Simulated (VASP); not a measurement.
Here is a VASP 6.6.1 calculation.

Contents of INCAR:

```
PREC     = Accurate       # precision mode
ENCUT    = 600            # plane-wave cutoff, eV
EDIFF    = 1E-6           # SCF threshold, eV
ISMEAR   = -1             # smearing method
SIGMA    = 0.05           # smearing width, eV
LREAL    = F              # projectors in reciprocal space
LASPH    = T              # aspherical terms in the spheres
NELM     = 100            # most SCF steps
ALGO     = Fast           # electronic algorithm
ISIF     = 2              # what is computed and relaxed
LWAVE    = F              # write WAVECAR
LCHARG   = F              # write CHGCAR
GGA      = PE             # functional
NBANDS   = 14             # bands
```

File KPOINTS:

```
Automatic mesh
0
Gamma
  8 8 8
```

File POSCAR:

```
LiHg
1.0
    3.2870000000      0.0000000000      0.0000000000
    0.0000000000      3.2870000000      0.0000000000
    0.0000000000      0.0000000000      3.2870000000
Hg Li
1 1
Direct
    0.5000000000      0.5000000000      0.5000000000
    0.0000000000      0.0000000000      0.0000000000
```

KPOINTS_OPT

```
path GXMGRX,MR
15
line-mode
reciprocal
 0.0000000000  0.0000000000  0.0000000000  G
 0.0000000000  0.5000000000  0.0000000000  X

 0.0000000000  0.5000000000  0.0000000000  X
 0.5000000000  0.5000000000  0.0000000000  M

 0.5000000000  0.5000000000  0.0000000000  M
 0.0000000000  0.0000000000  0.0000000000  G

 0.0000000000  0.0000000000  0.0000000000  G
 0.5000000000  0.5000000000  0.5000000000  R

 0.5000000000  0.5000000000  0.5000000000  R
 0.0000000000  0.5000000000  0.0000000000  X

 0.5000000000  0.5000000000  0.0000000000  M
 0.5000000000  0.5000000000  0.5000000000  R
```

Potentials or basis: VASP PAW PBE potentials, release 64 (Hg, Li).

Run with:

```console
$ cat potpaw_PBE.64/Hg/POTCAR potpaw_PBE.64/Li/POTCAR > POTCAR
$ mpirun -np 1 vasp_std > vasp.out
```

Question: What does it give for the pressure?

Answer: 2.3 GPa.

Question: Predict the band gap along the path.

Answer: None (metal or under the smearing width).

Levels at the corners of the path, in eV from the Fermi level:
```csv
point,band 2,band 3,band 4,band 5,band 6,band 7,band 8,band 9,band 10,band 11
Γ,-7.83,-7.83,-6.64,-6.64,-6.64,5.32,5.32,5.32,10.38,10.38
X,-7.71,-7.08,-7.08,-6.60,-4.50,-2.38,9.52,9.52,10.21,10.21
X,-7.71,-7.08,-7.08,-6.60,-4.50,-2.38,9.52,9.52,10.21,10.21
M,-7.54,-6.99,-6.99,-6.20,-1.70,-0.94,-0.94,5.48,10.46,12.47
M,-7.54,-6.99,-6.99,-6.20,-1.70,-0.94,-0.94,5.48,10.46,12.47
Γ,-7.83,-7.83,-6.64,-6.64,-6.64,5.32,5.32,5.32,10.38,10.38
Γ,-7.83,-7.83,-6.64,-6.64,-6.64,5.32,5.32,5.32,10.38,10.38
R,-7.72,-7.72,-6.17,-6.17,1.20,2.55,2.55,2.55,5.29,5.29
R,-7.72,-7.72,-6.17,-6.17,1.20,2.55,2.55,2.55,5.29,5.29
X,-7.71,-7.08,-7.08,-6.60,-4.50,-2.38,9.52,9.52,10.21,10.21
M,-7.54,-6.99,-6.99,-6.20,-1.70,-0.94,-0.94,5.48,10.46,12.47
R,-7.72,-7.72,-6.17,-6.17,1.20,2.55,2.55,2.55,5.29,5.29
```

Caveat: spin-orbit coupling is left out, which moves the levels of the heavy elements.

Timing: the PBE band structure behind this (2 atoms in its input) took 68 s of wall time on one MPI rank of AMD EPYC 7R43 (Zen 3). The host was shared with other jobs, which can slow a run.
